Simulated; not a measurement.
Runs of the program on AlAs. It takes space group F-43m (No. 216, cubic). The conventional cell has a = 5.661 Å, b = 5.661 Å, c = 5.661 Å, α = 90.00°, β = 90.00°, γ = 90.00°. As (site symmetry -43m) is surrounded by 4 Al at 2.45 Å. Around Al (site symmetry -43m) lie 4 As at 2.45 Å.

```tsv
task	level	cell	cutoff (eV)	smearing	gap on the mesh (eV)	pressure (GPa)
single point	PBEsol	as given	258	gaussian 0.1 eV	1.33	(a)
single point	PBE	as given	257	gaussian 0.026 eV	1.44	2.6
single point	PBE	as given	257	gaussian 0.017 eV	1.44	2.6
band structure	BLYP	as given	258	fermi-dirac 0.05 eV	(b)	4.9
relaxation of cell and atoms	RPBE+D3(BJ)	relaxed	-	fermi-dirac 0.05 eV	1.35	0.0
```

Alike in all rows: potentials or basis all-electron LAPW, scalar-relativistic; no spin polarisation; k mesh 8 × 8 × 8; basis error allowed 0.001 eV/atom.

**Question.** Fill in the values left out.

**Answer.** (a) 0.5; (b) 1.70.

A k mesh can miss the band edges, and the runs leave out spin-orbit coupling on As.

Time and hardware: 5 timed runs behind this (inputs of 2 atoms) took 13 to 47 s of wall time each (median 19 s), on one thread of Intel Xeon at 2.5 GHz (Skylake/Cascade Lake). The hosts were shared, and the program was a development build.
